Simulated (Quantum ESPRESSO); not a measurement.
# CuCl2 (P4/mmm) in Quantum ESPRESSO: notebook

One crystal, CuCl2, is run at these levels: r2SCAN; tasks: band structure, single point, equation of state.

All numbers are computed with Quantum ESPRESSO 7.5; they aren't measurements. Logs are shortened: lines on timing, memory, paths and dates and some standing lists are left out, and cuts for length are marked.

### 1 The crystal as given

The structure is tetragonal, space group P4/mmm (No. 123). The conventional cell has a = 4.521 Å, b = 4.521 Å, c = 4.318 Å, α = 90.00°, β = 90.00°, γ = 90.00°. Around Cu (site symmetry 4/mmm) lie 4 Cl at 2.26 Å. Cl (site symmetry mmm) is surrounded by 2 Cu at 2.26 Å.

Measurements of this composition are mostly on another form, of space group No. 12.

### 2 Band structure, r2SCAN

pw.in

```
&CONTROL
  calculation = 'scf'
  prefix = 'pwscf'
  outdir = './tmp'
  pseudo_dir = './pseudo'
  tprnfor = .true.
  tstress = .true.
  disk_io = 'low'
/
&SYSTEM
  ibrav = 0
  celldm(1) = 8
  nat = 3
  ntyp = 2
  ecutwfc = 88
  nbnd = 24
  input_dft = 'r2scan'
  occupations = 'smearing'
  smearing = 'fd'
  degauss = 0.00367493
  nosym = .true.
/
&ELECTRONS
  conv_thr = 1d-08
  electron_maxstep = 120
  mixing_beta = 0.5
/
ATOMIC_SPECIES
Cu    63.5460 Cu_ONCV_PBE-1.2.upf
Cl    35.4500 Cl_ONCV_PBE-1.2.upf
CELL_PARAMETERS alat
  1.0678483282297   0.0000000000000   0.0000000000000
  0.0000000000000   1.0678483282297   0.0000000000000
  0.0000000000000   0.0000000000000   1.0199116456263
ATOMIC_POSITIONS crystal
Cu     0.0000000000    0.0000000000    0.0000000000
Cl     0.0000000000    0.5000000000    0.0000000000
Cl     0.5000000000    0.0000000000    0.0000000000
K_POINTS automatic
4 4 4 0 0 0
```

bands.in

```
&CONTROL
  calculation = 'bands'
  prefix = 'pwscf'
  outdir = './tmp'
  pseudo_dir = './pseudo'
  disk_io = 'low'
  verbosity = 'high'
/
&SYSTEM
  ibrav = 0
  celldm(1) = 8
  nat = 3
  ntyp = 2
  ecutwfc = 88
  nbnd = 24
  input_dft = 'r2scan'
  occupations = 'smearing'
  smearing = 'fd'
  degauss = 0.00367493
  nosym = .true.
/
&ELECTRONS
  conv_thr = 1d-08
  electron_maxstep = 120
  mixing_beta = 0.5
  diago_full_acc = .true.
  startingwfc = 'random'
/
ATOMIC_SPECIES
Cu    63.5460 Cu_ONCV_PBE-1.2.upf
Cl    35.4500 Cl_ONCV_PBE-1.2.upf
CELL_PARAMETERS alat
  1.0678483282297   0.0000000000000   0.0000000000000
  0.0000000000000   1.0678483282297   0.0000000000000
  0.0000000000000   0.0000000000000   1.0199116456263
ATOMIC_POSITIONS crystal
Cu     0.0000000000    0.0000000000    0.0000000000
Cl     0.0000000000    0.5000000000    0.0000000000
Cl     0.5000000000    0.0000000000    0.0000000000
K_POINTS crystal
60
 0.0000000000  0.0000000000  0.0000000000 1
 0.0000000000  0.1000000000  0.0000000000 1
 0.0000000000  0.2000000000  0.0000000000 1
 0.0000000000  0.3000000000  0.0000000000 1
 0.0000000000  0.4000000000  0.0000000000 1
 0.0000000000  0.5000000000  0.0000000000 1
 0.1000000000  0.5000000000  0.0000000000 1
 0.2000000000  0.5000000000  0.0000000000 1
 0.3000000000  0.5000000000  0.0000000000 1
 0.4000000000  0.5000000000  0.0000000000 1
 0.5000000000  0.5000000000  0.0000000000 1
 0.4375000000  0.4375000000  0.0000000000 1
 0.3750000000  0.3750000000  0.0000000000 1
 0.3125000000  0.3125000000  0.0000000000 1
 0.2500000000  0.2500000000  0.0000000000 1
 0.1875000000  0.1875000000  0.0000000000 1
 0.1250000000  0.1250000000  0.0000000000 1
 0.0625000000  0.0625000000  0.0000000000 1
 0.0000000000  0.0000000000  0.0000000000 1
 0.0000000000  0.0000000000  0.0833333333 1
 0.0000000000  0.0000000000  0.1666666667 1
 0.0000000000  0.0000000000  0.2500000000 1
 0.0000000000  0.0000000000  0.3333333333 1
 0.0000000000  0.0000000000  0.4166666667 1
 0.0000000000  0.0000000000  0.5000000000 1
 0.0000000000  0.0833333333  0.5000000000 1
 0.0000000000  0.1666666667  0.5000000000 1
 0.0000000000  0.2500000000  0.5000000000 1
 0.0000000000  0.3333333333  0.5000000000 1
 0.0000000000  0.4166666667  0.5000000000 1
 0.0000000000  0.5000000000  0.5000000000 1
 0.0833333333  0.5000000000  0.5000000000 1
 0.1666666667  0.5000000000  0.5000000000 1
 0.2500000000  0.5000000000  0.5000000000 1
 0.3333333333  0.5000000000  0.5000000000 1
 0.4166666667  0.5000000000  0.5000000000 1
 0.5000000000  0.5000000000  0.5000000000 1
 0.4444444444  0.4444444444  0.5000000000 1
 0.3888888889  0.3888888889  0.5000000000 1
 0.3333333333  0.3333333333  0.5000000000 1
 0.2777777778  0.2777777778  0.5000000000 1
 0.2222222222  0.2222222222  0.5000000000 1
 0.1666666667  0.1666666667  0.5000000000 1
 0.1111111111  0.1111111111  0.5000000000 1
 0.0555555556  0.0555555556  0.5000000000 1
 0.0000000000  0.0000000000  0.5000000000 1
 0.0000000000  0.5000000000  0.0000000000 1
 0.0000000000  0.5000000000  0.0833333333 1
 0.0000000000  0.5000000000  0.1666666667 1
 0.0000000000  0.5000000000  0.2500000000 1
 0.0000000000  0.5000000000  0.3333333333 1
 0.0000000000  0.5000000000  0.4166666667 1
 0.0000000000  0.5000000000  0.5000000000 1
 0.5000000000  0.5000000000  0.0000000000 1
 0.5000000000  0.5000000000  0.0833333333 1
 0.5000000000  0.5000000000  0.1666666667 1
 0.5000000000  0.5000000000  0.2500000000 1
 0.5000000000  0.5000000000  0.3333333333 1
 0.5000000000  0.5000000000  0.4166666667 1
 0.5000000000  0.5000000000  0.5000000000 1
```

Potentials or basis: SG15 PBE 1.2.

Command:

```bash
$ OMP_NUM_THREADS=1 mpirun -n 2 pw.x -nk 2 -in pw.in > pw.out
$ OMP_NUM_THREADS=1 mpirun -n 2 pw.x -nk 2 -in bands.in > bands.out
```

pw.out:

```text
This program is part of the open-source Quantum ESPRESSO suite
     for quantum simulation of materials; please cite
         "P. Giannozzi et al., J. Phys.:Condens. Matter 21 395502 (2009);
         "P. Giannozzi et al., J. Phys.:Condens. Matter 29 465901 (2017);
         "P. Giannozzi et al., J. Chem. Phys. 152 154105 (2020);
     in publications or presentations arising from this work. More details at

     IMPORTANT: XC functional enforced from input :
     Exchange-correlation= R2SCAN
                           (   0   0   0   0   0 497 498)
     Any further DFT definition will be discarded
     Please, verify this is what you really want

     K-points division:     npool     =       2
     Subspace diagonalization in iterative solution of the eigenvalue problem:
     a serial algorithm will be used

     G-vector sticks info
     --------------------
     sticks:   dense  smooth     PW     G-vecs:    dense   smooth      PW
     Sum        2053    2053    593                66365    66365   10139

     Using Slab Decomposition

     bravais-lattice index     =            0
     lattice parameter (alat)  =       8.0000  a.u.
     unit-cell volume          =     595.4587 (a.u.)^3
     number of atoms/cell      =            3
     number of atomic types    =            2
     number of electrons       =        33.00
     number of Kohn-Sham states=           24
     kinetic-energy cutoff     =      88.0000  Ry
     charge density cutoff     =     352.0000  Ry
     scf convergence threshold =      1.0E-08
     mixing beta               =       0.5000
     number of iterations used =            8  plain     mixing
     Exchange-correlation= R2SCAN
                           (   0   0   0   0   0 497 498)

     celldm(1)=   8.000000  celldm(2)=   0.000000  celldm(3)=   0.000000
     celldm(4)=   0.000000  celldm(5)=   0.000000  celldm(6)=   0.000000

     crystal axes: (cart. coord. in units of alat)
               a(1) = (   1.067848   0.000000   0.000000 )
               a(2) = (   0.000000   1.067848   0.000000 )
               a(3) = (   0.000000   0.000000   1.019912 )

     reciprocal axes: (cart. coord. in units 2 pi/alat)
               b(1) = (  0.936463  0.000000  0.000000 )
               b(2) = (  0.000000  0.936463  0.000000 )
               b(3) = (  0.000000  0.000000  0.980477 )

     PseudoPot. # 1 for Cu read from file:
     Cu_ONCV_PBE-1.2.upf
     Pseudo is Norm-conserving, Zval = 19.0
     Generated using ONCVPSP code by D. R. Hamann
     Using radial grid of  602 points,  6 beta functions with:
                l(1) =   0
                l(2) =   0
                l(3) =   1
                l(4) =   1
                l(5) =   2
                l(6) =   2

     PseudoPot. # 2 for Cl read from file:
     Cl_ONCV_PBE-1.2.upf
     Pseudo is Norm-conserving, Zval =  7.0
     Generated using ONCVPSP code by D. R. Hamann
     Using radial grid of  602 points,  4 beta functions with:
                l(1) =   0
                l(2) =   0
                l(3) =   1
                l(4) =   1

     atomic species   valence    mass     pseudopotential
     Cu               19.00    63.54600     Cu( 1.00)
     Cl                7.00    35.45000     Cl( 1.00)

     No symmetry found

   Cartesian axes

     site n.     atom                  positions (alat units)
         1        Cu     tau(   1) = (   0.0000000   0.0000000   0.0000000  )
         2        Cl     tau(   2) = (   0.0000000   0.5339242   0.0000000  )
         3        Cl     tau(   3) = (   0.5339242   0.0000000   0.0000000  )

     number of k points=    36  Fermi-Dirac smearing, width (Ry)=  0.0037
                       cart. coord. in units 2pi/alat
        k(    1) = (   0.0000000   0.0000000   0.0000000), wk =   0.0312500
        k(    2) = (   0.0000000   0.0000000   0.2451193), wk =   0.0625000
        k(    3) = (   0.0000000   0.0000000  -0.4902385), wk =   0.0312500
        k(    4) = (   0.0000000   0.2341156   0.0000000), wk =   0.0625000
        k(    5) = (   0.0000000   0.2341156   0.2451193), wk =   0.0625000
        k(    6) = (   0.0000000   0.2341156  -0.4902385), wk =   0.0625000
[... 28 lines left out ...]
        k(   35) = (  -0.4682313  -0.4682313   0.2451193), wk =   0.0625000
        k(   36) = (  -0.4682313  -0.4682313  -0.4902385), wk =   0.0312500

     Dense  grid:    66365 G-vectors     FFT dimensions: (  54,  54,  50)

     WARNING: libxc functional with ID  497 depends
      on external parameters: check the user_guide of
      QE if you need to modify them or to check their
      default values.

     WARNING: libxc functional with ID  498 depends
      on external parameters: check the user_guide of
      QE if you need to modify them or to check their
      default values.

     Initial potential from superposition of free atoms

     starting charge      32.9640, renormalised to      33.0000
     Starting wfcs are random

     Self-consistent Calculation

     iteration #  1     ecut=    88.00 Ry     beta= 0.50
     Davidson diagonalization with overlap
     ethr =  1.00E-02,  avg # of iterations = 11.7

     total energy              =    -425.70151670 Ry
     estimated scf accuracy    <     197.77008303 Ry

     iteration #  2     ecut=    88.00 Ry     beta= 0.50
     Davidson diagonalization with overlap
     ethr =  1.00E-02,  avg # of iterations =  1.0

     total energy              =    -425.73666664 Ry
     estimated scf accuracy    <      52.03264314 Ry

     iteration #  3     ecut=    88.00 Ry     beta= 0.50
     Davidson diagonalization with overlap
     ethr =  1.00E-02,  avg # of iterations =  1.0

     total energy              =    -425.71256457 Ry
     estimated scf accuracy    <       4.71463147 Ry

     iteration #  4     ecut=    88.00 Ry     beta= 0.50
     Davidson diagonalization with overlap
     ethr =  1.00E-02,  avg # of iterations =  1.0

     total energy              =    -425.75365043 Ry
     estimated scf accuracy    <       0.02750526 Ry

     iteration #  5     ecut=    88.00 Ry     beta= 0.50
     Davidson diagonalization with overlap
     ethr =  8.33E-05,  avg # of iterations =  2.0
[... 43 lines left out ...]
     total energy              =    -425.75432230 Ry
     estimated scf accuracy    <       0.00001779 Ry

     iteration # 12     ecut=    88.00 Ry     beta= 0.50
     Davidson diagonalization with overlap
     ethr =  5.39E-08,  avg # of iterations =  1.0

     total energy              =    -425.75432236 Ry
     estimated scf accuracy    <       0.00000437 Ry

     iteration # 13     ecut=    88.00 Ry     beta= 0.50
     Davidson diagonalization with overlap
     ethr =  1.32E-08,  avg # of iterations =  1.0

     total energy              =    -425.75432240 Ry
     estimated scf accuracy    <       0.00000002 Ry

     iteration # 14     ecut=    88.00 Ry     beta= 0.50
     Davidson diagonalization with overlap
     ethr =  4.89E-11,  avg # of iterations =  4.0

     End of self-consistent calculation

          k = 0.0000 0.0000 0.0000 (  8309 PWs)   bands (ev):

  -114.6339 -71.0975 -71.0975 -70.5103 -14.5981 -13.4778  -3.1627  -3.1627
    -1.5189  -1.2980  -1.1619  -1.0533  -1.0533  -0.9072  -0.1209   0.0575
     0.0575   4.0650   7.6021  11.0121  12.0428  12.0718  13.2344  13.4268

          k = 0.0000 0.0000 0.2451 (  8280 PWs)   bands (ev):

  -114.6339 -71.0975 -71.0975 -70.5104 -14.5783 -13.4654  -3.1345  -3.1345
    -1.6787  -1.5176  -1.1605  -1.0660  -1.0660  -0.8323  -0.2905   0.0727
     0.0727   4.4977   8.0861  10.2668  11.6096  11.6096  12.1989  12.3229

          k = 0.0000 0.0000-0.4902 (  8328 PWs)   bands (ev):

  -114.6339 -71.0975 -71.0975 -70.5104 -14.5582 -13.4529  -3.1056  -3.1056
    -1.9855  -1.5164  -1.1587  -1.0791  -1.0791  -0.7934  -0.4522   0.0880
     0.0880   5.0015   8.0130  10.4796  10.8640  10.8640  12.0526  12.3390

          k = 0.0000 0.2341 0.0000 (  8296 PWs)   bands (ev):

  -114.6339 -71.0975 -71.0975 -70.5103 -14.4183 -13.6111  -3.9011  -2.9988
    -1.8007  -1.6424  -1.0515  -0.9738  -0.8277  -0.8218  -0.0597   0.1160
     0.1210   5.3741   8.1941  10.6483  11.1123  11.9815  12.6062  13.7844

          k = 0.0000 0.2341 0.2451 (  8293 PWs)   bands (ev):

  -114.6339 -71.0975 -71.0975 -70.5104 -14.3994 -13.5975  -3.8796  -2.9726
    -1.8292  -1.7951  -1.0738  -1.0638  -0.9320  -0.7737  -0.0338   0.0191
     0.1359   5.7681   8.2960   9.5528  11.9131  11.9699  12.8142  12.8667
[... 147 lines left out ...]
  -114.6339 -71.0976 -71.0975 -70.5103 -13.9782 -13.8958  -4.8192  -3.5506
    -2.8183  -1.8167  -1.5705  -0.7315  -0.4313  -0.0530   0.3591   0.4994
     1.4004   7.5876   8.9590   9.2038  10.7652  11.1313  11.7624  12.8816

          k =-0.4682 0.2341 0.2451 (  8300 PWs)   bands (ev):

  -114.6339 -71.0976 -71.0975 -70.5104 -13.9621 -13.8797  -4.7877  -3.5420
    -2.7946  -1.9375  -1.6901  -0.6546  -0.4108  -0.1935   0.2347   0.5151
     1.4207   6.8023   9.0566   9.5515  10.9840  11.5678  12.2309  12.7290

          k =-0.4682 0.2341-0.4902 (  8316 PWs)   bands (ev):

  -114.6339 -71.0976 -71.0975 -70.5104 -13.9458 -13.8635  -4.7559  -3.5331
    -2.7704  -2.0616  -1.8167  -0.5574  -0.3893  -0.3241   0.1322   0.5299
     1.4419   6.1484   9.2268   9.3469  11.2988  12.5632  12.9848  13.1463

          k =-0.4682 0.2341-0.2451 (  8300 PWs)   bands (ev):

  -114.6339 -71.0976 -71.0975 -70.5104 -13.9621 -13.8797  -4.7877  -3.5420
    -2.7946  -1.9375  -1.6901  -0.6546  -0.4108  -0.1935   0.2347   0.5151
     1.4207   6.8023   9.0566   9.5515  10.9840  11.5678  12.2309  12.7290

          k =-0.4682-0.4682 0.0000 (  8308 PWs)   bands (ev):

  -114.6339 -71.0976 -71.0976 -70.5103 -13.8798 -13.8798  -5.3523  -3.7777
    -3.2088  -1.8068  -1.8068  -0.7000  -0.3304   0.3683   0.3683   0.9881
     2.5487   8.2390   8.9350   9.3863   9.3863  11.3239  11.3239  11.4935

          k =-0.4682-0.4682 0.2451 (  8288 PWs)   bands (ev):

  -114.6339 -71.0976 -71.0975 -70.5104 -13.8640 -13.8640  -5.3154  -3.7742
    -3.1799  -1.9225  -1.9225  -0.6135  -0.3125   0.2476   0.2476   0.9981
     2.5548   6.3846   9.7262  10.0356  10.0356  10.7588  11.8473  11.8473

          k =-0.4682-0.4682-0.4902 (  8232 PWs)   bands (ev):

  -114.6339 -71.0976 -71.0975 -70.5104 -13.8482 -13.8481  -5.2781  -3.7707
    -3.1507  -2.0414  -2.0413  -0.5158  -0.2936   0.1476   0.1476   1.0081
     2.5610   5.4916   8.9371  10.5187  10.5187  11.5368  12.9905  12.9905

     the Fermi energy is     1.0334 ev

!    total energy              =    -425.75432241 Ry
     estimated scf accuracy    <          3.3E-09 Ry
     smearing contrib. (-TS)   =      -0.00146357 Ry
     internal energy E=F+TS    =    -425.75285884 Ry

     The total energy is F=E-TS. E is the sum of the following terms:
     one-electron contribution =    -426.02293740 Ry
     hartree contribution      =     217.78365647 Ry
     xc contribution           =     -46.62693696 Ry
     ewald contribution        =    -170.88664094 Ry

     convergence has been achieved in  14 iterations

     Forces acting on atoms (cartesian axes, Ry/au):

     atom    1 type  1   force =     0.00000003   -0.00000002   -0.00000002
     atom    2 type  2   force =    -0.00000002   -0.00000001   -0.00000001
     atom    3 type  2   force =    -0.00000001    0.00000003    0.00000002

     Total force =     0.000000     Total SCF correction =     0.000001
     SCF correction compared to forces is large: reduce conv_thr to get better values

     Computing stress (Cartesian axis) and pressure

          total   stress  (Ry/bohr**3)                   (kbar)     P=       -5.58
  -0.00005112  -0.00000000  -0.00000000           -7.52       -0.00       -0.00
  -0.00000000  -0.00005111   0.00000000           -0.00       -7.52        0.00
  -0.00000000   0.00000000  -0.00001166           -0.00        0.00       -1.72

=------------------------------------------------------------------------------=
   JOB DONE.
=------------------------------------------------------------------------------=
```

It took 5.8 min on 2 MPI ranks of AMD EPYC 7R43 (Zen 3), shared host; peak memory 0.38 GiB.

What came out:

```yaml
Free_energy: -5792.6827 eV
Pressure: -0.6 GPa
Band_gap_on_the_k_mesh: none (metal or under the smearing width)
```

Levels at the corners of the path, in eV from the Fermi level:
| point | band 13 | band 14 | band 15 | band 16 | band 17 | band 18 | band 19 | band 20 | band 21 | band 22 |
| --- | --- | --- | --- | --- | --- | --- | --- | --- | --- | --- |
| Γ | -2.09 | -1.94 | -1.15 | -0.98 | -0.98 | 3.03 | 6.57 | 9.98 | 11.01 | 11.04 |
| X | -1.94 | -1.77 | -1.06 | -0.86 | -0.68 | 6.12 | 7.88 | 8.85 | 9.59 | 10.44 |
| M | -1.36 | -0.67 | -0.67 | -0.05 | 1.52 | 7.21 | 7.90 | 8.35 | 8.35 | 10.29 |
| Γ | -2.09 | -1.94 | -1.15 | -0.98 | -0.98 | 3.03 | 6.57 | 9.98 | 11.01 | 11.04 |
| Z | -2.11 | -1.83 | -1.49 | -0.95 | -0.95 | 3.97 | 6.98 | 9.45 | 9.83 | 9.83 |
| R | -1.90 | -1.87 | -0.92 | -0.89 | -0.83 | 5.83 | 7.70 | 8.80 | 10.80 | 11.09 |
| A | -1.33 | -0.89 | -0.89 | -0.03 | 1.53 | 4.46 | 7.90 | 9.49 | 9.49 | 10.50 |
| Z | -2.11 | -1.83 | -1.49 | -0.95 | -0.95 | 3.97 | 6.98 | 9.45 | 9.83 | 9.83 |
| X | -1.94 | -1.77 | -1.06 | -0.86 | -0.68 | 6.12 | 7.88 | 8.85 | 9.59 | 10.44 |
| R | -1.90 | -1.87 | -0.92 | -0.89 | -0.83 | 5.83 | 7.70 | 8.80 | 10.80 | 11.09 |
| M | -1.36 | -0.67 | -0.67 | -0.05 | 1.52 | 7.21 | 7.90 | 8.35 | 8.35 | 10.29 |
| A | -1.33 | -0.89 | -0.89 | -0.03 | 1.53 | 4.46 | 7.90 | 9.49 | 9.49 | 10.50 |

Caveat: the k mesh is coarse (spacing up to 0.36 Å⁻¹), so the values aren't converged; the potentials were made for another functional, which shifts forces and pressure; this potential file gives levels or pressures that part from those of other sets; an odd number of electrons without spin polarisation forces a metal; a magnetic or distorted state may lie lower; the run has no spin polarisation; semilocal functionals often make such compounds metallic where correlation or magnetic order opens a gap, which also shifts bond lengths.

### 3 Single point, r2SCAN, 27.65 Å³/atom

pw.in

```
&CONTROL
  calculation = 'scf'
  prefix = 'pwscf'
  outdir = './tmp'
  pseudo_dir = './pseudo'
  tstress = .true.
  disk_io = 'nowf'
/
&SYSTEM
  ibrav = 0
  nat = 3
  ntyp = 2
  ecutwfc = 88
  nbnd = 24
  input_dft = 'r2scan'
  occupations = 'smearing'
  smearing = 'fd'
  degauss = 0.00367493
  nosym = .true.
  nr1 = 60
  nr2 = 60
  nr3 = 60
/
&ELECTRONS
  conv_thr = 1d-08
  electron_maxstep = 120
  mixing_beta = 0.5
/
ATOMIC_SPECIES
Cu    63.5460 Cu_ONCV_PBE-1.2.upf
Cl    35.4500 Cl_ONCV_PBE-1.2.upf
CELL_PARAMETERS angstrom
   4.4283639832    0.0000000000    0.0000000000
   0.0000000000    4.4283639832    0.0000000000
   0.0000000000    0.0000000000    4.2295706966
ATOMIC_POSITIONS crystal
Cu     0.0000000000    0.0000000000    0.0000000000
Cl     0.0000000000    0.5000000000    0.0000000000
Cl     0.5000000000    0.0000000000    0.0000000000
K_POINTS automatic
3 3 3 0 0 0
```

Potentials or basis: SG15 PBE 1.2.

Command:

```bash
$ OMP_NUM_THREADS=1 mpirun -n 2 pw.x -nk 2 -in pw.in > pw.out
```

Run time: 2.5 min. Hardware: 2 MPI ranks of AMD EPYC 7R43 (Zen 3), shared host; peak memory 0.36 GiB.

It converged, with:

* Free energy: -5792.7906 eV
* Pressure: 1.7 GPa
* Band gap on the k mesh: none (metal or under the smearing width)

Caveat: the k mesh is coarse (spacing up to 0.50 Å⁻¹), so the values aren't converged; the potentials were made for another functional, which shifts forces and pressure; this potential file gives levels or pressures that part from those of other sets; an odd number of electrons without spin polarisation forces a metal; a magnetic or distorted state may lie lower; the run has no spin polarisation; semilocal functionals often make such compounds metallic where correlation or magnetic order opens a gap, which also shifts bond lengths.

(Continued in part 2 of 2.)
